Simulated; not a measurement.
A run of the program:

File input.yaml:

```yaml
crystal:
  lattice:
    - [3.11012508, 0.0, 0.0]
    - [0.0, 3.11012508, 0.0]
    - [0.0, 0.0, 3.11012508]
  atoms:
    - { symbol: Pd, position: [0.5, 0.5, 0.5] }
    - { symbol: Mn, position: [0.0, 0.0, 0.0], spin: 4.0 }
hamiltonian:
  xc: pbe
  pseudopotentials: { kind: paw }
magnetization:
  spin_polarized: true
kpoints:
  mp_grid: { grid: [9, 9, 9] }
scf:
  occupations: { method: gaussian, width: 0.02 }
output:
  forces: true
  stress: true
  eigenvalues: true
```

Potentials or basis: built-in PAW.

Command:

```console
$ dft run input.yaml --threads 2 --pin off --max-ram 5632MiB --backend cpu --events-out ev --progress --plain --runs-dir out
```

Hardware: 2 threads of Arm Neoverse V1, with other jobs on the host.

Problem. Estimate the wall time of this run.

Solution. Wall time 3.1 s on 2 threads of Arm Neoverse V1 (shared host), peak memory 0.33 GiB. Counts: scf iterations 13, plane waves 619, k points 35, bands 23.
